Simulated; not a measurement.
NiCl₂

```
Ni Cl
1.0
     1.74150    1.00546    5.80000
    -1.74150    1.00546    5.80000
     0.00000   -2.01091    5.80000
Ni Cl
1 2
Direct
  0.00000 0.00000 0.00000
  0.25510 0.25510 0.25510
  0.74490 0.74490 0.74490
```

Atoms are numbered in the order listed.

The cell is COD entry 2310380, as deposited and not checked against the literature; nothing was relaxed.

Semilocal functionals without U often leave such compounds metallic or with too small a gap, and the real magnetic order may differ.

Other magnetic orders may lie lower; this is the state that the run reached.

All numbers are computed: DFT, PBE, all-electron LAPW, scalar-relativistic; DFT, PBE, PAW with the program's default frozen-core files, scalar-relativistic; DFT, PBE, all-electron PAW with datasets made for the crystal, scalar-relativistic.

For LAPW: a Γ-centred 12×12×12 k mesh, Fermi–Dirac smearing of 0.08 eV, basis error target 0.5 meV/atom, spin-polarised from start moments Ni1 1.5 μB. PAW takes a cutoff of 420 eV at this cell. The crystal-made all-electron datasets (AE datasets) take a cutoff of 280 eV at this cell. The runs share mesh, smearing and spin set-up. Values come from LAPW unless marked.

```
Pressure at this cell                                                                                                  : -0.93 GPa
Band gap                                                                                                               : 1.12 eV
Stress xx, yy, zz (compression positive)                                                                               : -0.67, -0.67, -1.46 GPa
Largest force                                                                                                          : 0.489 eV/Å on Cl2
Moment of the cell                                                                                                     : 2.00 μB
Moments in the spheres                                                                                                 : Ni1 1.49, Cl2 0.21 μB
Smallest direct gap on the path                                                                                        : 1.36 eV
Löwdin charges (with 0.17 e of the cell spilling out of the atomic basis, so their sizes and signs hang on that basis) : Ni1 0.94, Cl2 -0.39 e
Bader charges (from the PAW run)                                                                                       : Ni1 +0.98, Cl2 -0.49 e
Contact hyperfine fields (crystal-made datasets)                                                                       : Ni1 -17.0, Cl2 8.4 T, core polarisation included, positive along the moment of the spin-up electrons
Volume per atom                                                                                                        : 20.31 Å³
```

Run times: 3 timed runs behind this (inputs of 3 atoms) took 50 s to 2.6 min of wall time each, on one thread (processor not recorded). The program was a development build.
